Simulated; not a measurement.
## Property card for Cs2AgBiBr6

Method: DFT PBEsol, scalar-relativistic, plane waves, PAW.

Cutoff 420 eV; k points 4×4×4 on the computed 10-atom cell (Γ-centred); Gaussian smearing, width 0.02 eV; no spin polarisation.

The structure is relaxed at this level of theory with its symmetry kept.

```
CELL_PARAMETERS angstrom
0.00000 5.59369 5.59369
5.59369 0.00000 5.59369
5.59369 5.59369 0.00000
ATOMIC_POSITIONS crystal
Cs 0.25000 0.25000 0.25000
Cs 0.75000 0.75000 0.75000
Ag 0.50000 0.50000 0.50000
Bi 0.00000 0.00000 0.00000
Br 0.25391 0.74609 0.25391
Br 0.25391 0.74609 0.74609
Br 0.74609 0.25391 0.74609
Br 0.74609 0.25391 0.25391
Br 0.25391 0.25391 0.74609
Br 0.74609 0.74609 0.25391
```

| Quantity | Value |
| --- | --- |
| Space group | Fm-3m (No. 225) |
| Volume per atom | 35.00 Å³ |
| Formation energy from the elements' standard states (Br, Hg as crystals; uncorrected) | -1.124 eV/atom |
| Kohn–Sham band gap | 1.09 eV, indirect from X to L |
| Löwdin character of the top 1 eV of the valence band | Br 4p 62 %, Ag 4d 27 % |
| Löwdin character of the lowest 1 eV of the conduction band | Bi 6p 49 %, Br 4p 19 %, Ag 5s 18 %, Br 4s 8 %, unprojected 5 % |
| Electron masses at the edge by Cartesian direction of the standard setting (m_e; degenerate bands sorted by energy; no spin-orbit coupling) | x: 0.28; y: 0.28; z: 0.28 |
| Hole masses at the edge by Cartesian direction of the standard setting (m_e; degenerate bands sorted by energy; no spin-orbit coupling) | x: 0.17; y: 0.69; z: 0.69 |
| Bulk modulus | 26.6 GPa |
| Its pressure derivative | 5.7 |
| Bader charges (e) | Cs (2 in the cell) 0.86, Ag (1 in the cell) 0.47, Bi (1 in the cell) 1.34, Br (6 in the cell) -0.59 |

Spin-orbit coupling is left out, which matters for the bands of heavy elements.

Cost: 8 runs of about 6.6 core-minutes in all, on Arm Neoverse V2 (shared hosts).